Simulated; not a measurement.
Al₅C₃N — 27Al nuclear quadrupole resonance

Cell: a COD entry, ions relaxed with PBE at fixed cell.

Space group P6_3mc (No. 186); a = 3.2810, c = 21.6700 Å, γ = 120.00°.

| site | Wyckoff | site symmetry | x | y | z |
| --- | --- | --- | --- | --- | --- |
| Al1 | 2a | 3m. | 0.0000 | 0.0000 | 0.1591 |
| Al3 | 2b | 3m. | 0.3333 | 0.6667 | 0.2626 |
| Al5 | 2b | 3m. | 0.3333 | 0.6667 | 0.0446 |
| Al7 | 2a | 3m. | 0.0000 | 0.0000 | 0.3476 |
| Al9 | 2b | 3m. | 0.3333 | 0.6667 | 0.4528 |
| C11 | 2a | 3m. | 0.0000 | 0.0000 | 0.0020 |
| C13 | 2a | 3m. | 0.0000 | 0.0000 | 0.2489 |
| C15 | 2b | 3m. | 0.3333 | 0.6667 | 0.3657 |
| N | 2b | 3m. | 0.3333 | 0.6667 | 0.1297 |

One atom of each set is listed.

Level of theory: DFT, PBE, plane waves and PAW, scalar-relativistic, 420 eV cutoff, Γ-centred 10×10×2 k-points, Fermi–Dirac smearing 0.02 eV.

27Al: I = 5/2, Q = 146.6 mb (year-2017 value). Static lattice, zero field.

Question: At which frequencies do the 27Al NQR lines lie?

Answer: For I = 5/2 and η = 0 the lines are 3|C_Q|/20 and twice that; η pulls their ratio below 2.

| site | atoms | V_zz (10²¹ V/m²) | C_Q (MHz) | η | line frequencies (MHz) |
| --- | --- | --- | --- | --- | --- |
| Al1 | 2 | -2.17 | -7.71 | 0.00 | 1.16, 2.31 |
| Al3 | 2 | 6.43 | 22.8 | 0.00 | 3.42, 6.83 |
| Al5 | 2 | -3.33 | -11.8 | 0.00 | 1.77, 3.54 |
| Al7 | 2 | 4.19 | 14.9 | 0.00 | 2.23, 4.46 |
| Al9 | 2 | -4.66 | -16.5 | 0.00 | 2.48, 4.95 |

An axis of threefold or higher order runs through Al1, Al3, Al5, Al7 and Al9, so V_zz lies along it and η is zero.

The relaxation (6 steps) took 74 s of wall time (74 s of CPU time) and 0.64 GiB at its peak, on 1 thread of Intel Xeon Platinum 8488C (Sapphire Rapids) (x86_64; 4 cores open to the job, memory cap 3.0 GiB, no GPU), a shared host with a load of 0.5 a core.
